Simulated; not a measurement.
**CaMg: an elastic constant from a strain scan**

These are results of DFT r2SCAN, scalar-relativistic, plane waves, PAW, not measurements. The runs took a 500 eV cutoff, a Γ-centred 15×15×15 mesh and Gaussian smearing (0.15 eV). No spin polarisation. Energies are free energies at this smearing, counted from the undisturbed cell; pressure is positive in compression.

The starting cell (as given, not relaxed at this level; it stands at 0.1 GPa, and it needn't be the usual structure):

```
Ca Mg
1.0
     1.82875    1.05583    5.65289
    -1.82875    1.05583    5.65289
     0.00000   -2.11166    5.65289
Ca Mg
1 1
Direct
  0.00000 0.00000 0.00000
  0.50000 0.50000 0.50000
```

The cell is strained by ε times the Voigt pattern (1, -1, 0, 0, 0, 0) (xx, yy, zz, yz, xz, xy; engineering shear) with fractional coordinates fixed. The cell holds 2 atoms in V0 = 65.49 Å³. The stress column is τ = (1/V0) dE/dε, got from the stress tensor σ (compression positive) at each point as −det(1 + εP) σ : P(1 + εP)⁻¹, with P the pattern as a tensor.

| ε | ΔE (meV/atom) | τ (GPa) |
| --- | --- | --- |
| -0.0400 | ? | ? |
| -0.0200 | 1.820 | -0.920 |
| 0.0000 | 0.000 | 0.000 |
| 0.0100 | 0.417 | 0.403 |
| 0.0300 | 3.571 | 1.109 |

Problem. Which combination of elastic constants does this scan measure, and how large is it?

Solution. For small ε, τ = τ0 + Kε with K = pᵀCp, which for this pattern is C11 + C22 − 2 C12 in the Cartesian frame shown. The parabola through τ at ε = -0.0200, 0 and 0.0100 has slope K = 42 GPa at zero. The energies per cell, E = NΔE, of the same two points give K = 2[E(ε₊)/ε₊ − E(ε₋)/ε₋]/[(ε₊ − ε₋)V0] = 43 GPa, in agreement.

Problem. Predict the withheld row at ε = -0.0400 from the harmonic law, and compare.

Solution. ΔE = V0(τ0 ε + Kε²/2)/N = 6.904 meV/atom and τ = -1.69 GPa. The calculation gives 7.740 meV/atom and -2.00 GPa: the energy lies 12 % above the harmonic value.

In a metal these slopes depend on the k mesh and the smearing.

Timing: 5 of the runs behind this (r2SCAN single point; inputs of 2 atoms) took 10 to 36 s of wall time each (median 29 s), on one thread (processor not recorded). The program was a development build.
